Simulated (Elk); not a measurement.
## ErAs: Fourier components of the all-electron density

```
Er As
1.0
     0.00000    2.87427    2.87427
     2.87427    0.00000    2.87427
     2.87427    2.87427    0.00000
Er As
1 1
Direct
  0.50000 0.50000 0.50000
  0.00000 0.00000 0.00000
```

Atom numbers follow the list: Er1, As2.

The cell is the one relaxed in the Materials Project (mp-1688), not relaxed further here; entries there can be hypothetical.

Semilocal functionals without a Hubbard term describe localised f shells poorly; where the shell is localised, the real material differs.

Runs of this kind can end on a higher state of the open shell or of the magnetic order, so this needn't be the ground state of the method.

Spin–orbit coupling is left out, though it moves levels of the heavy atoms by tenths of an eV or more.

Theory: Elk 11.2.3 with local patches, DFT, PBE, all-electron APW+lo, Dirac cores, scalar-relativistic bands.

Sampling and basis: a Γ-centred 10×10×10 k mesh, Fermi–Dirac smearing of 0.0272 eV, R·Kmax = 8 on the mean sphere radius, lmax = 10, spin-polarised from start moments Er1 up, ending with a cell moment of 2.76 μB; no run of a second program bears this one out, and levels, gaps and moments can depend on Elk's basis and start.

|F| is in electrons for the cell listed above (2 atoms), for atoms at rest (no thermal factor, no anomalous dispersion); h k l refer to that cell's reciprocal vectors, one member of each set of equal d and |F|.

```
  h k l  count   d (Å)  sin θ/λ (1/Å)  F modulus (e)
  1 0 0      8  3.3189          0.151          31.82
  1 0 1      6  2.8743          0.174          86.09
 1 0 -1     12  2.0324          0.246              ?
  2 1 2     24  1.7332          0.288          27.91
  0 2 0      8  1.6595          0.301          72.50
  2 0 2      6  1.4371          0.348          68.26
  1 3 1     24  1.3188          0.379          24.83
  1 2 3     24  1.2854          0.389          64.50
  3 3 2     24  1.1734          0.426          61.35
  3 0 2     24  1.1063          0.452          22.87
  3 0 0      8  1.1063          0.452          22.84
 0 2 -2     12  1.0162          0.492          56.20
 1 -2 2     48  0.9717          0.515          21.42
  0 3 3      6  0.9581          0.522          54.12
  1 4 1     24  0.9581          0.522          54.07
  3 4 1     24  0.9089          0.550          52.14
3 -1 -1     24  0.8766          0.570          20.37
2 -2 -2     24  0.8666          0.577          50.36
  4 4 4      8  0.8297          0.603              ?
  5 3 3     24  0.8050          0.621          19.45
  4 0 3     24  0.8050          0.621          19.52
2 -1 -3     24  0.7972          0.627          47.19
  5 4 3     48  0.7682          0.651              ?
  4 5 4     24  0.7484          0.668          18.75
 3 -2 2     48  0.7484          0.668          18.73
  0 4 4      6  0.7186          0.696          43.42
  5 3 5     24  0.7023          0.712          18.07
 4 3 -1     24  0.6971          0.717          42.27
  5 1 0     24  0.6971          0.717          42.28
 0 3 -3     12  0.6775          0.738          41.13
```

(1) Fill in the row 4 4 4.

(2) Fill in the row 5 4 3.

(3) Fill in the row 1 0 -1.

(4) What is F(000)?

Results:

(1) |F| = 48.76 e.

(2) |F| = 45.84 e.

(3) |F| = 78.13 e.

(4) The number of electrons in the cell, 101.

The Elk run behind this (2 atoms in its input) took 4.9 min of wall time on one thread of Intel Xeon Platinum 8488C (Sapphire Rapids). The command was `OMP_NUM_THREADS=1 elk`. The host was shared with other jobs.
